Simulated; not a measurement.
Runs of the program on MnPt. The structure is tetragonal, space group P4/mmm (No. 123). Conventional cell: a = 2.830 Å, b = 2.830 Å, c = 3.660 Å, α = 90.00°, β = 90.00°, γ = 90.00°. Pt (site symmetry 4/mmm) has 8 Mn at 2.71 Å and 4 Pt at 2.83 Å as nearest neighbours. Mn (site symmetry 4/mmm) is surrounded by 8 Pt at 2.71 Å and 4 Mn at 2.83 Å.

```csv
task,level,spin,cell,k mesh,points for each segment of the path,gap on the mesh (eV),pressure (GPa),moment (μB)
relaxation of cell and atoms,LDA,"collinear, ferromagnetic start",relaxed,9 × 9 × 7,-,none,0.0,2.15
band structure,LDA,"non-collinear, ferromagnetic start, SOC",as given,7 × 7 × 5,14,none,-12.1,3.97
band structure,PBEsol,"collinear, ferromagnetic start",as given,9 × 9 × 7,14,none,(a),4.13
band structure,LDA,"collinear, ferromagnetic start",as given,9 × 9 × 7,14,none,(b),4.01
```

Alike in all rows: potentials or basis built-in PAW; cutoff (eV) 420; smearing fermi-dirac 0.05 eV.

Estimate the missing entries.

(a) -4.1; (b) -11.4.

Caveats: the PAW data sets come from PBE, with cores solved anew for the run's functional, which leaves a small shift of forces and pressure; spin-orbit coupling is left out, which moves the levels of the heavy elements (some runs); the plane-wave basis is chosen anew once the cell has moved, so the energies of steps on either side of that aren't comparable (some runs); the thresholds are loose for stress (some runs).

A k mesh can miss the band edges, and rows without SOC leave out spin-orbit coupling on Pt.

A gap of «none» marks a metal or a gap under the smearing width.

Runs at the PBE level aren't shown here.

Wall times with 2 atoms in the input: LDA band structure, 10 s; PBEsol band structure, 12 s; LDA band structure with spin-orbit coupling, 56 s; LDA cell relaxation, 69 s. They ran on one thread of Intel Xeon at 2.3 GHz. Launch command: `dft run input.yaml --threads 1 --pin off --max-ram 3584MiB --backend cpu --events-out ev --progress --plain --runs-dir out`. The times give a sense of scale, and aren't a controlled comparison. The hosts were shared, so the times are rough. The program was a development build.
